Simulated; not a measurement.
## Calculated electric field gradients for Tl3PbBr5

The cell is a COD entry whose atoms were relaxed with PBE, the cell held.

```xyz
36
Lattice="8.9030 0.0000 0.0000 0.0000 8.9030 0.0000 0.0000 0.0000 15.4860" Properties=species:S:1:pos:R:3 pbc="T T T"
Tl    1.0663    2.8208   13.6379
Tl    6.0822    1.0663    2.0234
Tl    7.8367    6.0822    5.8949
Tl    2.8208    7.8367    9.7664
Tl    8.8686    7.2645   12.4348
Tl    1.6385    8.8686    0.8203
Tl    0.0344    1.6385    4.6918
Tl    7.2645    0.0344    8.5633
Tl    5.6838    1.5635   12.6694
Tl    7.3395    5.6838    1.0549
Tl    3.2192    7.3395    4.9264
Tl    1.5635    3.2192    8.7979
Pb    4.3149    6.1827   13.9048
Pb    2.7203    4.3149    2.2903
Pb    4.5881    2.7203    6.1618
Pb    6.1827    4.5881   10.0333
Br    3.1354    1.5519    3.4520
Br    7.3511    3.1354    7.3235
Br    5.7676    7.3511   11.1950
Br    1.5519    5.7676   15.0665
Br    4.3775    7.1334    1.5777
Br    1.7696    4.3775    5.4492
Br    4.5255    1.7696    9.3207
Br    7.1334    4.5255   13.1922
Br    4.5599    5.6589    7.8281
Br    3.2441    4.5599   11.6996
Br    4.3431    3.2441    0.0851
Br    5.6589    4.3431    3.9566
Br    0.2321    7.3262    3.1968
Br    1.5768    0.2321    7.0683
Br    8.6709    1.5768   10.9398
Br    7.3262    8.6709   14.8113
Br    5.9634    0.1395    5.4299
Br    8.7635    5.9634    9.3014
Br    2.9396    8.7635   13.1729
Br    0.1395    2.9396    1.5584
```

Atom numbers follow the list; atoms alike are taken as one site, whose name carries the number of the first.

Method: Kohn–Sham DFT, PBE, plane waves and PAW, scalar-relativistic, 420 eV cutoff, Γ-centred 3×3×2 k-points, Fermi–Dirac smearing 0.02 eV.

Conventions: |V_zz| ≥ |V_yy| ≥ |V_xx|, η = (V_xx − V_yy)/V_zz, C_Q = eQV_zz/h. ν_Q = 3|C_Q|/[2I(2I − 1)].

81Br: I = 3/2, Q = 257.9 mb. Q values from Pyykkö, Mol. Phys. 116, 1328 (2018).

```csv
site,atoms (order as listed),first shell,C_Q (MHz),η,ν_Q (MHz)
Br17,"17, 18, 19, 20","2 Pb at 3.03–3.29 Å, 4 Tl at 3.31–3.45 Å",52.5,0.59,26.2
Br21,"21, 22, 23, 24","2 Pb at 3.30–3.35 Å, 4 Tl at 3.33–3.55 Å",-29.0,0.17,14.5
Br25,"25, 26, 27, 28",1 Pb at 2.94 Å; also 1 Pb at 3.38 Å,76.1,0.83,38.0
Br29,"29, 30, 31, 32",5 Tl at 3.16–3.55 Å,-35.6,0.23,17.8
Br33,"33, 34, 35, 36","1 Pb at 3.01 Å, 5 Tl at 3.27–3.53 Å",67.5,0.25,33.8
```

At Br17 and Br33 V_zz points along its shortest bond, to Pb (within 8°) in each case.

Tl, Pb have no stable isotope with a ground-state quadrupole moment in the table, so these sites are left out.

Without spin–orbit coupling the gradients at and beside Pb and Tl can be off by some per cent, at some sites by more.

Time and hardware: the run behind this (36 atoms in its input) needed 4.6 min (wall time) on 4 threads of Arm Neoverse V2. The command was `dft run input.yaml --threads 4 --pin off --max-ram 8192MiB --backend cpu --events-out ev --progress --plain --runs-dir out`. The host was shared, and the program was a development build.
